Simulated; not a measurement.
## A vibration from a frozen displacement in Hf₃N₄

Computed with DFT PBEsol, scalar-relativistic, plane waves, PAW. The runs took a 420 eV cutoff, a Γ-centred 12×12×12 mesh and Gaussian smearing (0.05 eV). Spin–orbit coupling is left out, which matters for the heavy elements here. No spin polarisation. Energies are free energies at this smearing, counted from the undisturbed cell; pressure is positive in compression.

Zero of the scan (relaxed at this level; it needn't be the usual structure):

```xyz
7
Lattice="1.6923 0.9770 8.3155 -1.6923 0.9770 8.3155 0.0000 -1.9541 8.3155" Properties=species:S:1:pos:R:3 pbc="T T T"
Hf    0.0000    0.0000    5.5451
Hf    0.0000    0.0000   19.4015
Hf    0.0000    0.0000    0.0000
N     0.0000    0.0000   15.5086
N     0.0000    0.0000   21.6441
N     0.0000    0.0000    3.3025
N     0.0000    0.0000    9.4380
```

Atom 1 (Hf) is moved by x along the Cartesian unit vector (0.000, 0.000, 1.000); the cell and all other atoms stay fixed. The cell's volume is 82.49 Å³; the moved atoms weigh 178.490 u together and the others 413.008 u.

| x (Å) | ΔE (meV/cell) | total force on the moved atoms along the move (eV/Å) | pressure (GPa) |
| --- | --- | --- | --- |
| -0.2000 | 389.72 | 4.0454 | 5.8420 |
| -0.1333 | 169.26 | 2.5899 | 3.5201 |
| -0.0667 | 41.63 | 1.2580 | 1.5810 |
| 0.0000 | 0.00 | -0.0001 | -0.0013 |
| 0.0667 | 40.53 | -1.2085 | -1.2368 |
| 0.1333 | 160.12 | -2.3770 | -2.1325 |
| 0.2000 | 356.65 | -3.5094 | -2.6972 |

Task: What frequency belongs to this motion?

Result: The force constant is k = −dF/dx = 18.490 eV/Å², from the parabola through x = -0.0667, 0 and 0.0667. In every cell the moved atoms swing against the rest, so the mass is μ = m₁m₂/(m₁ + m₂) = 124.629 u, and ν̃ = 521.5 cm⁻¹ × √(|k|/μ) = 201 cm⁻¹. The pattern needn't be a normal mode: ν̃² is then a weighted mean of the squared nonzero frequencies at the zone centre of this cell, taken without macroscopic field, so it lies between the lowest and the highest of them.

Task: How far does the harmonic law reach?

Result: At x = -0.200 Å, kx²/2 = 369.79 meV against the computed 389.72 meV (+5.4 %): the well is still close to harmonic there.

The well is single and stiff along this path, but it is skewed: pushing the Hf atom towards negative x costs 389.72 meV, against 356.65 meV the other way. The two ends deviate from the parabola in opposite directions, so the leading anharmonicity is cubic. The geometry suggests why. Negative x drives Hf against the N directly below it and shortens its already short bonds to the nearest N layer, where repulsion rises steeply, while positive x moves it towards more distant N atoms.

The pressure changes sign with x because this Hf site is polar, which allows a linear coupling between the displacement and the cell volume. The structure as a whole has an inversion centre, however, and the Hf atom's inversion partner stays still. The motion therefore mixes even and odd vibrations, and 201 cm⁻¹ shouldn't be assigned to a single Raman or infrared line. Positive curvature along this one direction doesn't establish dynamical stability of the structure.

Time and hardware: 7 of the runs behind this (PBEsol single point; inputs of 7 atoms) took 36 to 96 s of wall time each (median 76 s), on 2 threads of Arm Neoverse V2 or Intel Xeon at 2.5 GHz (Skylake/Cascade Lake). Launch command: `dft run input.yaml --threads 2 --pin off --max-ram 5120MiB --backend cpu --events-out ev --progress --plain --runs-dir out`. The hosts were shared, so the times are rough. The program was a development build.
